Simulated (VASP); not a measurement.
# CsI (Fm-3m) in VASP: further runs

Runs on CsI. Level: PBEsol. Tasks: single point.

Program: VASP 6.6.1. These are calculated values, not measurements. Logs are shortened: lines on timing, memory, paths and dates and some standing lists are left out, and cuts for length are marked.

### 1 Starting point

It takes space group Fm-3m (No. 225, cubic). The conventional cell has a = 7.810 Å, b = 7.810 Å, c = 7.810 Å, α = 90.00°, β = 90.00°, γ = 90.00°. Cs (site symmetry m-3m) has 6 I at 3.91 Å as nearest neighbours. I (site symmetry m-3m) has 6 Cs at 3.91 Å as nearest neighbours.

The cell comes from a database or a generator and needn't be the stable form of this composition.

### 2 Single point, PBEsol

Contents of INCAR:

```
SYSTEM = CsI
ADDGRID = .False. ; ALGO = Normal
EDIFF = 1E-4 ; ENCUT = 460
GGA = PS ; ISIF = 2
ISMEAR = 0 ; LASPH = .True.
LCHARG = .False. ; LREAL = .False.
LWAVE = .False. ; NELM = 100
PREC = Accurate ; SIGMA = 0.05
```

Contents of KPOINTS:

```
k-points
0
Gamma
  4 4 4
  0 0 0
```

Contents of POSCAR:

```
CsI
1.0
    0.0000000000      3.9050812520      3.9050812520
    3.9050812520      0.0000000000      3.9050812520
    3.9050812520      3.9050812520      0.0000000000
Cs I
1 1
Direct
    0.0000000000      0.0000000000      0.0000000000
    0.5000000000      0.5000000000      0.5000000000
```

Potentials or basis: VASP PAW PBE potentials, release 64 (Cs_sv, I).

Launch:

```sh
cat potpaw_PBE.64/Cs_sv/POTCAR potpaw_PBE.64/I/POTCAR > POTCAR
mpirun -np 1 vasp_std > vasp.out
```

OUTCAR:

```text
SYSTEM = CsI
   EDIFF = 1E-4
   ENCUT = 460
   GGA = PS
   ISIF = 2
   ISMEAR = 0
   LASPH = .True.
   LREAL = .False.
   NELM = 100
   PREC = Accurate

 Found      8 irreducible k-points:

 Following reciprocal coordinates:
            Coordinates               Weight
  0.000000  0.000000  0.000000      1.000000
  0.250000  0.000000  0.000000      8.000000
  0.500000  0.000000  0.000000      4.000000
  0.250000  0.250000  0.000000      6.000000
  0.500000  0.250000  0.000000     24.000000
 -0.250000  0.250000  0.000000     12.000000
   k-points           NKPTS =      8   k-points in BZ     NKDIM =      8   number of bands    NBANDS=     12
   number of dos      NEDOS =    301   number of ions     NIONS =      2
   total plane-waves  NPLWV =  64000
   dimension x,y,z NGX =    40 NGY =   40 NGZ =   40
   dimension x,y,z NGXF=    80 NGYF=   80 NGZF=   80
   ions per type =               1   1
   NGX,Y,Z   is equivalent  to a cutoff of  12.04, 12.04, 12.04 a.u.
   NGXF,Y,Z  is equivalent  to a cutoff of  24.08, 24.08, 24.08 a.u.
 SYSTEM =  CsI
   PREC   = accura    normal or accurate (medium, high low for compatibility)
   ISTART =      0    job   : 0-new  1-cont  2-samecut
   ICHARG =      2    charge: 1-file 2-atom 10-const
   ISPIN  =      1    spin polarized calculation?
   LNONCOLLINEAR =      F non collinear calculations
   LSORBIT =      F    spin-orbit coupling
   LASPH  =      T    aspherical Exc in radial PAW
   ENCUT  =  460.0 eV  33.81 Ry    5.81 a.u.   9.66  9.66  9.66*2*pi/ulx,y,z
   NELM   =    100;   NELMIN=  2; NELMDL= -5     # of ELM steps
   EDIFF  = 0.1E-03   stopping-criterion for ELM
   LREAL  =      F    real-space projection
   EDIFFG = 0.1E-02   stopping-criterion for IOM
   NSW    =      0    number of steps for IOM
   IBRION =     -1    ionic relax: 0-MD 1-quasi-New 2-CG
   NFREE  =      0    steps in history (QN), initial steepest desc. (CG)
   ISIF   =      2    stress and relaxation
   ISYM   =      2    0-nonsym 1-usesym 2-fastsym
   POTIM  = 0.5000    time-step for ionic-motion
   TEBEG  =    0.0;   TEEND  =   0.0 temperature during run
   PSTRESS=    0.0 pullay stress
   NELECT =      16.0000    total number of electrons
   NUPDOWN=      -1.0000    fix difference up-down
   EMIN   =  10.00;   EMAX   =-10.00  energy-range for DOS
   EFERMI =   0.00;   METHOD = LEGACY
   ISMEAR =     0;   SIGMA  =   0.05  broadening in eV -4-tet -1-fermi 0-gaus
   EFERMI_NEDOS =   21; number of points for ismear=-14 and -15
   IALGO  =     38    algorithm
   IMIX   =      4    mixing-type and parameters
     AMIX     =   0.40;   BMIX     =  1.00
     AMIX_MAG =   1.60;   BMIX_MAG =  1.00
  volume/ion in A,a.u.               =      59.55       401.87
  Fermi-wavevector in a.u.,A,eV,Ry     =   0.838445  1.584432  9.564767  0.702991
  Thomas-Fermi vector in A             =   1.952501
   LORBIT       =      0    0 simple, 1 ext, 2 COOP (PROOUT), +10 PAW based schemes
   GGA     = PS    functional components
   LHFCALC =     F    Hartree Fock is set to
   AEXX    =    0.0000 exact exchange contribution
   IVDW    =     0    specifies the selected vdW correction
   LEPSILON=     F    determine dielectric tensor
   LRPA    =     F    only Hartree local field effects (RPA)
 non-spin polarized calculation
 Gauss-broadening in eV      SIGMA  =   0.05
  energy-cutoff  :      460.00
  volume of cell :      119.10
 maximum number of plane-waves:      2698
 NGX is ok and might be reduce to    40
   NGX = 19   NGY = 19   NGZ = 19

 number of electron      15.9999997 magnetization

 Free energy of the ion-electron system (eV)
  ---------------------------------------------------
  ext. energy  EPLUGINS =         0.00000000
  ---------------------------------------------------
  free energy    TOTEN  =        -5.75459072 eV

  energy without entropy =       -5.75459072  energy(sigma->0) =       -5.75459072

 E-fermi :  -0.6060     XC(G=0):  -6.8761

 val. band max:       -0.8521916135   @ k =   0.0000   0.0000   0.0000
 cond. band min:       2.9229739021   @ k =   0.0000   0.0000   0.0000
 fundamental gap:      3.7751655156
 Fermi energy:        -0.6059562826

 k-point     1 :       0.0000    0.0000    0.0000
  band No.  band energies     occupation
      1     -20.7947      2.00000
      2     -11.0708      2.00000
      3      -7.5742      2.00000
      4      -7.5742      2.00000
      5      -7.5742      2.00000
      6      -0.8522      2.00000
      7      -0.8522      2.00000
      8      -0.8522      2.00000
      9       2.9230      0.00000
     10       4.7634      0.00000
     11       4.7634      0.00000
     12       4.7634      0.00000

 k-point     2 :       0.2500    0.0000    0.0000
  band No.  band energies     occupation
      1     -20.7909      2.00000
      2     -11.0898      2.00000
      3      -7.5760      2.00000
      4      -7.5760      2.00000
      5      -7.5546      2.00000
      6      -1.2986      2.00000
      7      -1.0285      2.00000
      8      -1.0285      2.00000
      9       3.9734      0.00000
     10       4.7956      0.00000
     11       5.3307      0.00000
     12       5.3307      0.00000

 k-point     3 :       0.5000    0.0000    0.0000
  band No.  band energies     occupation
      1     -20.7872      2.00000
      2     -11.1085      2.00000
      3      -7.5777      2.00000
      4      -7.5777      2.00000
      5      -7.5351      2.00000
      6      -1.6423      2.00000
      7      -1.1874      2.00000
      8      -1.1874      2.00000
      9       4.9043      0.00000
     10       5.4176      0.00000
     11       6.4659      0.00000
     12       6.4659      0.00000

 k-point     4 :       0.2500    0.2500    0.0000
  band No.  band energies     occupation
      1     -20.7898      2.00000
      2     -11.0762      2.00000
      3      -7.6066      2.00000
      4      -7.6066      2.00000
      5      -7.5722      2.00000
      6      -1.3531      2.00000
      7      -0.9195      2.00000
      8      -0.9195      2.00000
      9       3.9405      0.00000
     10       4.0245      0.00000
     11       5.6460      0.00000
     12       5.9485      0.00000

 k-point     5 :       0.5000    0.2500    0.0000
  band No.  band energies     occupation
      1     -20.7861      2.00000
      2     -11.0748      2.00000
      3      -7.6529      2.00000
      4      -7.6090      2.00000
      5      -7.5934      2.00000
      6      -1.3559      2.00000
      7      -1.1304      2.00000
      8      -1.0712      2.00000
      9       4.2741      0.00000
     10       5.2042      0.00000
     11       6.3620      0.00000
     12       6.5320      0.00000

 k-point     6 :      -0.2500    0.2500    0.0000
  band No.  band energies     occupation
      1     -20.7873      2.00000
      2     -11.0885      2.00000
      3      -7.6472      2.00000
      4      -7.5783      2.00000
      5      -7.5498      2.00000
      6      -1.4839      2.00000
      7      -1.1718      2.00000
      8      -1.0208      2.00000
      9       4.7563      0.00000
     10       4.8677      0.00000
     11       5.7877      0.00000
     12       5.9542      0.00000

 [... further k-points ...]
[... 5 lines left out ...]
  --------------------------------------------------------------------------------------
  -------------------------------------------------------------------------------------
  Total       -0.3979397     -0.3979397     -0.3979397      0.0000000     -0.0000000     -0.0000000
  in kB       -5.3531281     -5.3531281     -5.3531281      0.0000000     -0.0000000     -0.0000000
  external PRESSURE =      -5.3531281 kB  Pullay stress =       0.0000000 kB

 VOLUME and BASIS-vectors are now :
 -----------------------------------------------------------------------------
  energy-cutoff  :      460.00
  volume of cell :      119.10
      direct lattice vectors                 reciprocal lattice vectors
     0.000000000  3.905081252  3.905081252    -0.128038309  0.128038309  0.128038309
     3.905081252  0.000000000  3.905081252     0.128038309 -0.128038309  0.128038309
     3.905081252  3.905081252  0.000000000     0.128038309  0.128038309 -0.128038309

 POSITION                                       TOTAL-FORCE (eV/Angst)
 -----------------------------------------------------------------------------------
      0.00000      0.00000      0.00000        -0.000000      0.000000     -0.000000
      3.90508      3.90508      3.90508         0.000000     -0.000000      0.000000
 -----------------------------------------------------------------------------------
    total drift:                                0.000000     -0.000000     -0.000000

  FREE ENERGIE OF THE ION-ELECTRON SYSTEM (eV)
  ---------------------------------------------------
  free  energy   TOTEN  =        -5.7545907187 eV

  energy  without entropy=       -5.7545907187  energy(sigma->0) =       -5.75459072
```

Run time: 7.7 s. Hardware: 1 thread of AMD EPYC 9R45 (Zen 5), shared host; peak memory 0.19 GiB.

The run converged, but some of its settings lie outside the range that counts as converged, so its numbers aren't taken as properties of the crystal.

What came out:

| Item | Value |
| --- | --- |
| Free energy | -5.7546 eV |
| Pressure | -0.5 GPa |
| Band gap on the k mesh | 3.78 eV, direct |

Caveat: the PAW data sets were made with another functional, which shifts forces and pressure a little; spin-orbit coupling is left out, which moves the levels of the heavy elements.

### 3 Single point, PBEsol

INCAR is that of step 2.

KPOINTS is that of step 2.

Contents of POSCAR:

```
CsI
1.0
    0.0000000000      3.9050812520      3.9050812520
    3.9050812520      0.0000000000      3.9050812520
    3.9050812520      3.9050812520      0.0000000000
Cs I
1 1
Direct
    0.0068730000      0.0052240000      0.0037130000
    0.4739350000      0.5114000000      0.5078310000
```

Potentials or basis: VASP PAW PBE potentials, release 64 (Cs_sv, I).

Launch:

```sh
cat potpaw_PBE.64/Cs_sv/POTCAR potpaw_PBE.64/I/POTCAR > POTCAR
mpirun -np 1 vasp_std > vasp.out
```

OUTCAR:

```text
SYSTEM = CsI
   EDIFF = 1E-4
   ENCUT = 460
   GGA = PS
   ISIF = 2
   ISMEAR = 0
   LASPH = .True.
   LREAL = .False.
   NELM = 100
   PREC = Accurate

 Found     36 irreducible k-points:

 Following reciprocal coordinates:
            Coordinates               Weight
  0.000000  0.000000  0.000000      1.000000
  0.250000  0.000000  0.000000      2.000000
  0.000000  0.250000  0.000000      2.000000
  0.000000  0.000000  0.250000      2.000000
  0.250000  0.250000  0.250000      2.000000
  0.500000  0.000000  0.000000      1.000000
   k-points           NKPTS =     36   k-points in BZ     NKDIM =     36   number of bands    NBANDS=     12
   number of dos      NEDOS =    301   number of ions     NIONS =      2
   total plane-waves  NPLWV =  64000
   dimension x,y,z NGX =    40 NGY =   40 NGZ =   40
   dimension x,y,z NGXF=    80 NGYF=   80 NGZF=   80
   ions per type =               1   1
   NGX,Y,Z   is equivalent  to a cutoff of  12.04, 12.04, 12.04 a.u.
   NGXF,Y,Z  is equivalent  to a cutoff of  24.08, 24.08, 24.08 a.u.
 SYSTEM =  CsI
   PREC   = accura    normal or accurate (medium, high low for compatibility)
   ISTART =      0    job   : 0-new  1-cont  2-samecut
   ICHARG =      2    charge: 1-file 2-atom 10-const
   ISPIN  =      1    spin polarized calculation?
   LNONCOLLINEAR =      F non collinear calculations
   LSORBIT =      F    spin-orbit coupling
   LASPH  =      T    aspherical Exc in radial PAW
[... 64 lines left out ...]
      4      -7.5717      2.00000
      5      -7.5701      2.00000
      6      -0.8595      2.00000
      7      -0.8585      2.00000
      8      -0.8583      2.00000
      9       2.9235      0.00000
     10       4.7618      0.00000
     11       4.7750      0.00000
     12       4.7930      0.00000
[... 61 lines left out ...]
 k-point     6 :       0.5000    0.0000    0.0000
  band No.  band energies     occupation
      1     -20.7837      2.00000
      2     -11.1106      2.00000
      3      -7.5776      2.00000
      4      -7.5758      2.00000
      5      -7.5330      2.00000
      6      -1.6413      2.00000
      7      -1.1899      2.00000
      8      -1.1893      2.00000
      9       4.8927      0.00000
     10       5.4441      0.00000
     11       6.4454      0.00000
     12       6.4663      0.00000

 [... further k-points ...]
[... 5 lines left out ...]
  --------------------------------------------------------------------------------------
  -------------------------------------------------------------------------------------
  Total       -0.4000077     -0.3328137     -0.3434966      0.0048183     -0.0128111      0.0044510
  in kB       -5.3809466     -4.4770460     -4.6207536      0.0648160     -0.1723360      0.0598757
  external PRESSURE =      -4.8262487 kB  Pullay stress =       0.0000000 kB

 VOLUME and BASIS-vectors are now :
 -----------------------------------------------------------------------------
  energy-cutoff  :      460.00
  volume of cell :      119.10
      direct lattice vectors                 reciprocal lattice vectors
     0.000000000  3.905081252  3.905081252    -0.128038309  0.128038309  0.128038309
     3.905081252  0.000000000  3.905081252     0.128038309 -0.128038309  0.128038309
     3.905081252  3.905081252  0.000000000     0.128038309  0.128038309 -0.128038309

 POSITION                                       TOTAL-FORCE (eV/Angst)
 -----------------------------------------------------------------------------------
      0.03490      0.04134      0.04724         0.025118     -0.073711     -0.067938
      3.98018      3.83388      3.84781        -0.025118      0.073711      0.067938
 -----------------------------------------------------------------------------------
    total drift:                                0.000204     -0.000454     -0.000422

  FREE ENERGIE OF THE ION-ELECTRON SYSTEM (eV)
  ---------------------------------------------------
  free  energy   TOTEN  =        -5.7464816397 eV

  energy  without entropy=       -5.7464816397  energy(sigma->0) =       -5.74648164
```

OSZICAR:

```text
N       E                     dE             d eps       ncg     rms          rms(c)
DAV:   1     0.935575815329E+02    0.93558E+02   -0.55750E+03   864   0.974E+02
DAV:   2     0.276270438108E+01   -0.90795E+02   -0.84343E+02  1248   0.157E+02
DAV:   3    -0.574491477610E+01   -0.85076E+01   -0.84841E+01  1100   0.565E+01
DAV:   4    -0.588454511313E+01   -0.13963E+00   -0.13959E+00  1064   0.896E+00
DAV:   5    -0.588649663203E+01   -0.19515E-02   -0.19514E-02  1100   0.111E+00    0.141E+00
DAV:   6    -0.574860352233E+01    0.13789E+00   -0.20034E-01   988   0.196E+00    0.101E+00
DAV:   7    -0.573365527191E+01    0.14948E-01   -0.14403E-01  1056   0.168E+00    0.584E-01
DAV:   8    -0.574465354375E+01   -0.10998E-01   -0.13061E-02   960   0.707E-01    0.749E-02
DAV:   9    -0.574626175335E+01   -0.16082E-02   -0.23376E-03  1072   0.267E-01    0.778E-02
DAV:  10    -0.574646161982E+01   -0.19987E-03   -0.21199E-04   996   0.896E-02    0.169E-02
DAV:  11    -0.574648163971E+01   -0.20020E-04   -0.77534E-05   772   0.500E-02
   1 F= -.57464816E+01 E0= -.57464816E+01  d E =-.127025E-11
```

Run time: 24 s. Hardware: 1 thread of AMD EPYC 9R45 (Zen 5), shared host; peak memory 0.22 GiB.

The run converged, but some of its settings lie outside the range that counts as converged, so its numbers aren't taken as properties of the crystal.

Results:

| Quantity | Value |
| --- | --- |
| Free energy | -5.7465 eV |
| Pressure | -0.5 GPa |
| Largest force | 0.103 eV/Å |
| Band gap on the k mesh | 3.78 eV, direct |

Caveat: the PAW data sets were made with another functional, which shifts forces and pressure a little; spin-orbit coupling is left out, which moves the levels of the heavy elements.

### 4 The reference run

An earlier run on the cell as given: functional PBE; potentials or basis VASP PAW PBE potentials, release 64 (Cs_sv, I); cutoff 520 eV; k mesh 6 × 6 × 6; occupations fermi-dirac, width 0.05 eV; no spin polarisation.

- Pressure: 0.2 GPa
- Band gap on the k mesh: 3.90 eV, direct
